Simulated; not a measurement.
## LiHPd: what the smearing entropy tells about the Fermi level

Computed with an electronic-structure code, DFT PBE, scalar-relativistic, plane waves, PAW.

```
Li H Pd
1.0
     2.77947    0.00000    0.00000
     0.00000    2.77947    0.00000
     0.00000    0.00000    3.90432
Li H Pd
1 1 1
Direct
  0.50000 0.50000 0.50000
  0.50000 0.50000 0.00000
  0.00000 0.00000 0.00000
```

```
plane-wave cutoff : 420 eV
Γ-centred k-mesh  : 16×16×12
spin treatment    : unpolarised
```

The same metal under several smearings of width σ, on one mesh. F is the free energy, TS the smearing's entropy term for the cell of 3 atoms, and E = F + TS. Gaussian occupations are ½ erfc[(ε − μ)/σ], and N counts both spins.

| rule | σ (eV) | F − F(narrowest) (meV/atom) | TS (meV/cell) |
| --- | --- | --- | --- |
| Fermi–Dirac | 0.01 | 0.000 | 0.205 |
| Fermi–Dirac | 0.1 | -2.406 | 13.930 |
| Gaussian | 0.1 | -0.395 | 2.375 |
| Gaussian | 0.2 | -1.500 | 8.522 |
| Gaussian | 0.3 | -3.255 | 18.882 |

For a density of states N (both spins) that is flat over the smeared range, TS = Nσ²/2 (Gaussian) and (π²/3)Nσ² (Fermi–Dirac). What N does each run give?

| rule | σ (eV) | N (states/eV a cell) |
| --- | --- | --- |
| Fermi–Dirac | 0.01 | 0.62 |
| Fermi–Dirac | 0.1 | 0.42 |
| Gaussian | 0.1 | 0.48 |
| Gaussian | 0.2 | 0.43 |
| Gaussian | 0.3 | 0.42 |

Equal entropy needs σ_Gauss = π√(2/3) σ_FD = 2.57 σ_FD, so a Fermi–Dirac width acts like a Gaussian one 2.57 times as large. At moderate widths N lies between 0.42 and 0.48. The drift shows structure in the density of states within the smeared window (a rise with width points to a dip at the Fermi level, a fall to a peak or a steep flank), or a mesh too coarse for the narrower widths. At the narrowest widths only the few mesh levels within σ of μ count, so N can scatter there.

To second order F = E0 − TS/2 and E = E0 + TS/2. How well does E0 = (E + F)/2 undo the smearing?

```
       rule  σ (eV) F − E0(narrowest) (meV/atom) (E + F)/2 − E0(narrowest) (meV/atom)
Fermi–Dirac    0.01                         -0.03                                  0.00
Fermi–Dirac     0.1                         -2.44                                 -0.12
   Gaussian     0.1                         -0.43                                 -0.03
   Gaussian     0.2                         -1.53                                 -0.11
   Gaussian     0.3                         -3.29                                 -0.14
```

At Gaussian 0.3 eV the free energy is off by -3.29 meV/atom and the mean by -0.14. What remains is of order σ⁴ plus the mesh error of the narrowest run, which is no exact reference. Forces and stress are derivatives of F, not of E0, so they keep the σ² error.

8 further runs of this set aren't shown.

Run times: 5 timed runs behind this (PBE single point; inputs of 3 atoms) took 4.8 to 4.9 s of wall time each (median 4.9 s), on 2 threads (processor not recorded). The program was a development build.
